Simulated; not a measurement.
# NaNiO2 (R-3m): equation of state

The task here is to estimate one member of a computed series from the others.

Method: DFT PBE, scalar-relativistic, plane waves, PAW.

Spin polarisation is switched off on purpose; where the compound carries moments, volume, stiffness and gap are then not the real material's.

**The system as given**

It takes space group R-3m (No. 166, trigonal). Conventional cell: a = 2.994 Å, b = 2.994 Å, c = 15.669 Å, α = 90.00°, β = 90.00°, γ = 120.00°. Na (site symmetry -3m) has 6 O at 2.37 Å as nearest neighbours. Ni (site symmetry -3m) has 6 O at 1.99 Å as nearest neighbours. O (site symmetry 3m) has 3 Ni at 1.99 Å and 3 Na at 2.37 Å as nearest neighbours.

Coordinates:

```xyz
4
Lattice="1.4969 0.8642 5.2231 -1.4969 0.8642 5.2231 0.0000 -1.7285 5.2231" Properties=species:S:1:pos:R:3 pbc="T T T"
Na    0.0000    0.0000    7.8346
Ni    0.0000    0.0000    0.0000
O     0.0000    0.0000    4.2380
O     0.0000    0.0000   11.4312
```

An earlier run at PBE left this cell at 10.135 Å³/atom and 0.02 GPa (14×14×14 mesh).

Volume factors to run: 0.980, 1.020, 0.960, 1.040.

Set-up of the first run:

input.yaml reads:

```yaml
crystal:
  lattice:
    - [1.4868481626, 0.8584321869, 5.1880072806]
    - [-1.4868481626, 0.8584321869, 5.1880072806]
    - [0.0, -1.7168643738, 5.1880072806]
  atoms:
    - { symbol: Na, position: [0.5, 0.5, 0.5] }
    - { symbol: Ni, position: [0.0, 0.0, 0.0] }
    - { symbol: O, position: [0.2704642163, 0.2704642163, 0.2704642163] }
    - { symbol: O, position: [0.7295357837, 0.7295357837, 0.7295357837] }
basis:
  ecutwfc: 420
  ecutrho_ratio: 4
kpoints:
  mp_grid: { grid: [14, 14, 14] }
hamiltonian:
  xc: pbe
scf:
  occupations: { method: gaussian, width: 0.05 }
output:
  forces: true
  stress: true
  eigenvalues: true
relax:
  f_tol: 0.01
  max_steps: 40
  cell: { stress_tol: 0.1, fix: [volume] }
```

Command:

```console
$ dft run input.yaml --threads 1 --pin off --max-ram 2560MiB --backend cpu --events-out ev --progress --plain --runs-dir out
```

Steps of the session up to this table: Scaling the volume by 0.980; Scaling the volume by 1.020; At 0.960 of the relaxed volume; Volume × 1.040.

One table of the session follows, with a row left open; its other results are not shown here.

It belongs to the step «Energy and pressure against volume». 

```
volume (Å³/atom)  energy (meV/atom)  pressure (GPa)
           9.730               6.42            5.27
           9.933                  ?               ?
          10.135               0.00            0.02
          10.338               1.40           -2.20
          10.541               5.46           -4.18
```

**Question.** Estimate the row for volume (Å³/atom) = 9.933.

Worked estimate for «energy (meV/atom)». A straight line through the neighbours (9.730, 6.42) and (10.135, 0.00) gives 6.42 + (0.00 − 6.42) × (9.933 − 9.730) / (10.135 − 9.730) = 3.20; a parabola fitted to 3 rows on both sides gives 1.67.

**Answer.** energy (meV/atom): 1.55; pressure (GPa): 2.50. In «energy (meV/atom)» the line misses by +1.65 and the parabola by +0.12.

Cost: 5 of the runs behind this (inputs of 4 atoms) took 62 to 88 s of wall time each (median 63 s), on one thread of Arm Neoverse V1. The hosts were shared with other jobs. The program was a development build.
